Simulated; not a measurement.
Set up this calculation, as the native input.

- Task: single point
- Functional: PBEsol
- Potentials or basis: built-in PAW
- Cutoff: 420 eV (not typed: the program's choice for these potentials)
- k mesh: 7 × 7 × 7
- Occupations: fermi-dirac, width 0.05 eV
- Spin: no spin polarisation

The system is CeNiC2.

```
CELL_PARAMETERS angstrom
3.86307 0.00000 0.00000
0.00000 2.25448 3.02943
0.00000 -2.25448 3.02943
ATOMIC_POSITIONS crystal
Ce 0.00000 0.99336 0.99336
Ni 0.50000 0.59890 0.59890
C 0.50000 0.13703 0.44231
C 0.50000 0.44231 0.13703
```

The cell is a database's computed one.

One way to write it, as run:

input.yaml

```yaml
crystal:
  lattice:
    - [3.86306801, 0.0, 0.0]
    - [0.0, 2.2544835692, 3.0294332271]
    - [0.0, -2.2544835692, 3.0294332271]
  atoms:
    - { symbol: Ce, position: [0.0, 0.99335559, 0.99335559] }
    - { symbol: Ni, position: [0.5, 0.59890252, 0.59890252] }
    - { symbol: C, position: [0.5, 0.13702953, 0.44231236] }
    - { symbol: C, position: [0.5, 0.44231236, 0.13702953] }
hamiltonian:
  xc: pbesol
  pseudopotentials: { kind: paw }
kpoints:
  mp_grid: { grid: [7, 7, 7] }
scf:
  occupations: { method: fermi_dirac, width: 0.05 }
output:
  forces: true
  stress: true
  eigenvalues: true
```

Potentials or basis: built-in PAW.

Launch:

```bash
$ dft run input.yaml --threads 2 --pin off --max-ram 5632MiB --backend cpu --events-out ev --progress --plain --runs-dir out
```

It gave:

```json
{
  "Pressure": "-6.6 GPa",
  "Largest force": "0.462 eV/Å",
  "Band gap on the k mesh": "none (metal or under the smearing width)"
}
```

Caveat: without U or exact exchange the f levels are misplaced, which can close gaps and shift moments and volumes; the PAW data sets come from PBE, with cores solved anew for the run's functional, which leaves a small shift of forces and pressure.

It took 6.5 s on 2 threads of Arm Neoverse V1, with other jobs on the host, peak memory 0.42 GiB.
